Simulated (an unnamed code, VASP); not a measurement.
Given: the input of a run of the unnamed code on LiTaO3.

input.yaml

```yaml
crystal:
  lattice:
    - [2.577, 1.4878316437, 4.54839]
    - [-2.577, 1.4878316437, 4.54839]
    - [0.0, -2.9756632874, 4.54839]
  atoms:
    - { symbol: Ta, position: [0.4991, 0.4991, 0.4991] }
    - { symbol: Ta, position: [0.9991, 0.9991, 0.9991] }
    - { symbol: O, position: [0.1363, 0.77357, 0.38073] }
    - { symbol: O, position: [0.77357, 0.38073, 0.1363] }
    - { symbol: O, position: [0.38073, 0.1363, 0.77357] }
    - { symbol: O, position: [0.88073, 0.27357, 0.6363] }
    - { symbol: O, position: [0.6363, 0.88073, 0.27357] }
    - { symbol: O, position: [0.27357, 0.6363, 0.88073] }
    - { symbol: Li, position: [0.2192, 0.2192, 0.2192] }
    - { symbol: Li, position: [0.7192, 0.7192, 0.7192] }
hamiltonian:
  xc: pbe
  pseudopotentials: { kind: paw }
kpoints:
  mp_grid: { grid: [5, 5, 5] }
scf:
  occupations: { method: fermi_dirac, width: 0.05 }
output:
  forces: true
  stress: true
  eigenvalues: true
relax:
  f_tol: 0.01
  max_steps: 40
```

Potentials or basis: unnamed-code PAW.

Run with:

```sh
$ dft run input.yaml --threads 4 --pin off --max-ram 11264MiB --backend cpu --events-out ev --progress --plain --runs-dir out
```

Problem. Set up the same calculation for VASP 6.6.1. Potentials there: VASP PAW PBE potentials, release 64 (Ta_pv, O, Li_sv).

Solution. As run (the cutoff follows the program's own potentials):

INCAR

```
SYSTEM = LiTaO3
PREC     = Accurate       ! precision mode
ENCUT    = 520            ! plane-wave cutoff, eV
EDIFF    = 1E-7           ! SCF threshold, eV
ISMEAR   = -1             ! smearing method
SIGMA    = 0.05           ! smearing width, eV
LREAL    = .False.        ! projectors in reciprocal space
LASPH    = .True.         ! aspherical terms in the spheres
NELM     = 80             ! most SCF steps
ALGO     = Normal         ! electronic algorithm
ISIF     = 2              ! what is computed and relaxed
LWAVE    = .False.        ! write WAVECAR
LCHARG   = .False.        ! write CHGCAR
GGA      = PE             ! functional
IBRION   = 2              ! ionic algorithm
NSW      = 40             ! ionic steps
EDIFFG   = -0.01          ! ionic threshold
```

KPOINTS

```
regular mesh
0
Gamma
  5 5 5
  0 0 0
```

The input POSCAR:

```
LiTaO3
1.0
    2.5770000000      1.4878316437      4.5483900000
   -2.5770000000      1.4878316437      4.5483900000
    0.0000000000     -2.9756632874      4.5483900000
Ta O Li
2 6 2
Direct
    0.4991000000      0.4991000000      0.4991000000
    0.9991000000      0.9991000000      0.9991000000
    0.1363000000      0.7735700000      0.3807300000
    0.7735700000      0.3807300000      0.1363000000
    0.3807300000      0.1363000000      0.7735700000
    0.8807300000      0.2735700000      0.6363000000
    0.6363000000      0.8807300000      0.2735700000
    0.2735700000      0.6363000000      0.8807300000
    0.2192000000      0.2192000000      0.2192000000
    0.7192000000      0.7192000000      0.7192000000
```

Potentials or basis: VASP PAW PBE potentials, release 64 (Ta_pv, O, Li_sv).

Run with:

```sh
$ cat potpaw_PBE.64/Ta_pv/POTCAR potpaw_PBE.64/O/POTCAR potpaw_PBE.64/Li_sv/POTCAR > POTCAR
$ mpirun -np 1 vasp_std > vasp.out
```

Both were run:

|  | VASP | unnamed code | unnamed code less VASP |
| --- | --- | --- | --- |
| gap on the k mesh at the Fermi level, each at its own relaxed structure (eV) | 3.83 | 3.91 | +0.081 |
| energy change over the relaxation (meV/atom) | -4 | -3 | +1.1 |

The two sets of potentials don't hold the same shells in valence.

Caveats: spin-orbit coupling is left out, which moves the levels of the heavy elements; an odd mesh through Γ misses points on the zone boundary, where band edges often lie (VASP); odd divisions of the mesh miss points on the zone boundary, where band edges often lie, so the gap on the mesh can be too wide (unnamed code).

Cost of the runs:

- unnamed code: 10 s of wall time on 4 threads of an Arm Neoverse V2, started by `dft run input.yaml --threads 4 --pin off --max-ram 11264MiB --backend cpu --events-out ev --progress --plain --runs-dir out`.

Each time is that of a single run on a shared host, so it is rough. The unnamed code's time covers its whole relaxation, of 5 steps. The unnamed code was a development build.
